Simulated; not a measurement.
**Two states of NiPbF6**

```yaml
crystal:
  lattice:
    - [2.61063, 1.50725, 4.67675]
    - [-2.61063, 1.50725, 4.67675]
    - [0.00000, -3.01449, 4.67676]
  atoms:
    - { symbol: Pb, position: [0.50000, 0.50000, 0.50000] }
    - { symbol: Ni, position: [0.00000, 0.00000, 0.00000] }
    - { symbol: F, position: [0.23900, 0.61900, 0.90200] }
    - { symbol: F, position: [0.90200, 0.23900, 0.61900] }
    - { symbol: F, position: [0.61900, 0.90200, 0.23900] }
    - { symbol: F, position: [0.76100, 0.38100, 0.09800] }
    - { symbol: F, position: [0.09800, 0.76100, 0.38100] }
    - { symbol: F, position: [0.38100, 0.09800, 0.76100] }
```

Method: r2SCAN, with U_eff = 2.39 eV on Ni d (all-electron-ortho-atomic projectors); PAW, plane waves to 500 eV, 4×4×4 Γ-centred mesh, cold occupations (width 0.0778 eV), atoms fixed.

State A: no moments (no spin polarisation). State B: Ni2 up (collinear spin).

Question: Which state is lower, and how do they differ?

Answer: State B is lower by 305.4 meV an atom at zero smearing.

```tsv
state	free energy (meV/atom)	largest moment in a small sphere (μB)	net moment (μB/cell)	gap on mesh (eV)	pressure (GPa)	largest force (eV/Å)
A	305.1	0.00	0.00	metal	-2.2	0.83
B	0.0	1.73	2.00	1.66	-2.2	0.65
```

Origin: a database entry at a rescaled volume. Caveats: no spin-orbit coupling, which can shift this gap by tenths of an eV; gaps of Fe, Co and Ni magnets come out low on these datasets; the Fermi level lies in a narrow band between gaps, which spin or distortion may split; the k mesh is coarse if the cell is a metal.

Run times: of two timed runs behind this (inputs of 8 atoms), the shorter took 72 s of wall time and the longer 1.7 min, on one thread (processor not recorded). The program was a development build.
